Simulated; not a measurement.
## Tl₂WO₄: field gradients at two levels of theory

Cell: a computed structure from the Materials Project (it need not be an observed phase), taken as it stands.

Space group P-3m1 (No. 164); a = 6.2254, c = 8.3386 Å, γ = 120.00°.

```
site  Wyckoff  site symmetry       x       y       z
 Tl1       2d            3m.  0.3333  0.6667  0.8207
 Tl3       1b           -3m.  0.0000  0.0000  0.5000
 Tl4       1a           -3m.  0.0000  0.0000  0.0000
   W       2d            3m.  0.3333  0.6667  0.3170
  O7       6i            .m.  0.8223  0.1777  0.7575
 O13       2d            3m.  0.6667  0.3333  0.4676
```

One atom of each set is listed.

First run. The numbers come from a DFT calculation (PBE, plane waves and PAW, scalar-relativistic, 420 eV cutoff, Γ-centred 4×4×3 k-points, Fermi–Dirac smearing 0.02 eV).

```
site  V_zz (10²¹ V/m²)     η
 Tl1             -22.3  0.00
 Tl3            -11.77  0.00
 Tl4            -11.08  0.00
   W             -3.93  0.00
  O7              0.68  0.85
 O13              2.85  0.00
```

Second run. The same atoms and settings, except that the functional is r2SCAN and the cutoff is 500 eV.

(1) What does the second run give?

## Answers

(1) 

```csv
site,V_zz,η,change of V_zz
Tl1,-22.6,0.00,-0.28
Tl3,-11.48,0.00,+0.29
Tl4,-11.01,0.00,+0.07
W,-4.21,0.00,-0.28
O7,0.80,0.75,+0.12
O13,2.86,0.00,+0.01
```

The largest change of V_zz is on Tl3, from -11.77 to -11.48. In per cent, |V_zz| changes by -2 to +1 on Tl, +7 on W, 0 to +17 on O (all sites that start above 0.5).

Spin–orbit coupling is left out, which by the program's warning shifts gradients at and beside heavy atoms such as Tl by some per cent, and by up to a factor of two.
For the second run: The largest force is 0.5 eV/Å, so the atoms aren't at the calculated equilibrium and relaxing them would move these values.

Timing: of two timed runs behind this (inputs of 14 atoms), the shorter took 11 s of wall time and the longer 20 s, on one thread of AMD EPYC 9R14 (Zen 4). Launch command: `dft run input.yaml --threads 1 --pin off --max-ram 2560MiB --backend cpu --events-out ev --progress --plain --runs-dir out`. The hosts were shared with other jobs. The program was a development build.
